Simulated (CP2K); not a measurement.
Os:

```
Os
1.0
     2.73410    0.00000    0.00000
    -1.36705    2.36780    0.00000
     0.00000    0.00000    4.31970
Os
2
Direct
  0.66667 0.33333 0.75000
  0.33333 0.66667 0.25000
```

Program: CP2K 2026.2. Alike in all runs: no spin polarisation; cell as given; k mesh 11 × 11 × 6; smearing fermi-dirac 0.05 eV.

Q: Order these runs on this cell by their pressure, lowest first.
A. level PBE; potentials or basis POTENTIAL_UZH Os GTH-PBE-q16; TZVP-MOLOPT-PBE-GTH basis; EPS_DEFAULT 1.0E-10; NGRIDS 5; potentials Os GTH-PBE-q16 of POTENTIAL_UZH; points a segment of the path (NPOINTS) 8; bands added on the path 6
B. level PBEsol; potentials or basis POTENTIAL_UZH Os GTH-PBE-q16; TZVP-MOLOPT-PBE-GTH basis; EPS_DEFAULT 1.0E-10; NGRIDS 5; potentials Os GTH-PBE-q16 of POTENTIAL_UZH
C. level revPBE; potentials or basis POTENTIAL_UZH Os GTH-PBE-q16; TZVP-MOLOPT-PBE-GTH basis; EPS_DEFAULT 1.0E-10; NGRIDS 5; potentials Os GTH-PBE-q16 of POTENTIAL_UZH; points a segment of the path (NPOINTS) 8; bands added on the path 4
D. level LDA; potentials or basis GTH_POTENTIALS Os GTH-PADE-q16; TZVP-MOLOPT-PBE-GTH basis; EPS_DEFAULT 1.0E-9; NGRIDS 4; potentials Os GTH-PADE-q16 of GTH_POTENTIALS; points a segment of the path (NPOINTS) 6; bands added on the path 2
E. level BLYP; potentials or basis GTH_POTENTIALS Os GTH-PBE-q16; TZVP-MOLOPT-PBE-GTH basis; EPS_DEFAULT 1.0E-10; NGRIDS 4; potentials Os GTH-PBE-q16 of GTH_POTENTIALS; points a segment of the path (NPOINTS) 8; bands added on the path 6

A: D (-29.8 GPa), B (-3.1 GPa), A (6.9 GPa), C (9.3 GPa), E (22.7 GPa).

Caveats: the basis of atomic orbitals isn't converged, which shifts pressures, moduli and gaps; the potentials were made for another functional, which shifts forces and pressure (some runs); so large a pressure means that the cell lies far from this level's equilibrium, or that cutoff or potentials fall short (some runs); the pressure on the cell as given is tens of GPa (some runs).

Not every run made on this cell is shown here.

Wall times with 2 atoms in the input: revPBE band structure, 76 s; BLYP band structure, 81 s; PBE band structure, 87 s; LDA band structure, 1.7 min; PBEsol single point, 1.8 min. They ran on one thread of Arm Neoverse V1 or Arm Neoverse V2. Launch command of the longest: `OMP_NUM_THREADS=1 cp2k.psmp -i os_scf.inp -o os_scf.out`. This isn't a like-for-like benchmark. The hosts were shared with other jobs.
